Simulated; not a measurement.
## RbGaO₂: short molecular dynamics at 2600 K

These are results of an electronic-structure code, DFT PBE, scalar-relativistic, plane waves, PAW, not measurements. Settings: plane waves to 420 eV, k-mesh 2×2×1 (shifted by 0.5, 0.5, 0.0 steps), Fermi–Dirac smearing 0.22 eV. The mesh is coarse. No spin polarisation.

16 atoms, starting at 1.10 times the perfect crystal's volume (space group Fd-3m, the cell as given, not relaxed at this level); constant energy, velocities drawn at 2600 K, fixed cell; 70 steps of 2 fs. The run is short and not equilibrated.

First frame:

```
Rb Ga O
1.0
    -4.31480    0.00000    4.31480
    -4.31480    0.00000   -4.31480
     0.00000   -8.62960    0.00000
Rb Ga O
4 4 8
Direct
  0.50000 0.50000 0.50000
  0.00000 0.00000 0.00000
  0.50000 0.00000 0.25000
  0.00000 0.50000 0.75000
  0.50000 0.00000 0.75000
  0.00000 0.50000 0.25000
  0.50000 0.50000 0.00000
  0.00000 0.00000 0.50000
  0.50000 0.25000 0.87500
  0.00000 0.75000 0.37500
  0.25000 0.50000 0.12500
  0.75000 0.00000 0.62500
  0.50000 0.75000 0.87500
  0.00000 0.25000 0.37500
  0.75000 0.50000 0.12500
  0.25000 0.00000 0.62500
```

```yaml
Mean_temperature_over_the_second_half: 1402 K
Mean_pressure_over_the_second_half_kinetic_part_included: -3.3 GPa
Mean_potential_energy_above_the_perfect_crystal_as_given_at_volume_ratio_1;_besides_heat_the_difference_comes_from_the_volume_10_%_larger_and_the_crystal's_own_pressure_of_2.9_GPa;_its_own_run_had_another_smearing_without_effect_beside_its_gap: 156 meV/atom
Drift_of_the_conserved_energy_over_the_run: 0.43 meV/atom
Mean-square_drift_of_Ga_from_first_to_last_step_mean_shift_of_all_atoms_removed: 0.17 Å²
Mean-square_drift_of_O_from_first_to_last_step_mean_shift_of_all_atoms_removed: 0.33 Å²
Mean-square_drift_of_Rb_from_first_to_last_step_mean_shift_of_all_atoms_removed: 0.44 Å²
```

Pair distribution functions g(r), second half of the run, up to half the cell's height:

```tsv
r (Å)	Ga-O	O-O	O-Rb	Rb-Rb
1.65	0.0	0.0	0.0	0.0
1.75	3.0	0.0	0.0	0.0
1.85	13.5	0.0	0.0	0.0
1.95	10.6	0.0	0.0	0.0
2.05	3.6	0.0	0.0	0.0
2.15	2.0	0.0	0.0	0.0
2.25	0.7	0.0	0.0	0.0
2.35	0.2	0.0	0.0	0.0
2.45	0.1	0.0	0.0	0.0
2.55	0.3	0.0	0.6	0.0
2.65	0.1	0.2	1.4	0.0
2.75	0.0	1.2	0.9	0.0
2.85	0.0	1.0	1.4	0.0
2.95	0.0	3.0	1.5	1.2
```

Along the run (potential energy from its first value; pressure with the kinetic part):

```
t (fs) T (K)  ΔE_pot (meV/atom) P (GPa)
   0.0   2600                0.0     -2.4
   4.0   2504               11.8     -2.2
   8.0   2286               38.4     -2.0
  12.0   2088               62.6     -2.0
  16.0   1963               77.5     -2.4
  20.0   1844               91.8     -3.0
  24.0   1662              113.9     -3.4
  28.0   1437              141.4     -3.5
  32.0   1222              167.5     -3.3
  36.0   1065              186.6     -3.0
  40.0   1010              193.2     -2.8
  44.0   1064              186.6     -2.7
  48.0   1172              173.4     -2.8
  52.0   1271              161.4     -2.7
  56.0   1332              154.0     -2.6
  60.0   1372              149.3     -2.3
  64.0   1435              141.6     -2.0
  68.0   1550              127.6     -1.9
  72.0   1684              111.3     -2.0
  76.0   1766              101.3     -2.1
  80.0   1752              103.0     -2.2
  84.0   1646              115.9     -2.3
  88.0   1491              134.8     -2.4
  92.0   1342              152.8     -2.7
  96.0   1230              166.4     -3.1
 100.0   1149              176.2     -3.5
 104.0   1077              184.9     -3.8
 108.0   1024              191.5     -3.9
 112.0   1038              189.8     -3.9
 116.0   1141              177.3     -4.0
 120.0   1299              158.1     -4.1
 124.0   1464              138.0     -4.2
 128.0   1584              123.3     -4.2
 132.0   1612              119.9     -4.0
 136.0   1521              130.9     -3.6
 140.0   1356              151.2     -3.1
```

Wall time of the runs with 16 atoms in the input: PBE single point, 2.3 s; PBE dynamics run, 2.4 min. They ran on 4 threads (processor not recorded). Launch command: `dft run input.yaml --threads 4 --pin off --max-ram 5120MiB --backend cpu --events-out ev --progress --plain --runs-dir out`. Each time covers all that its run computed. The program was a development build.
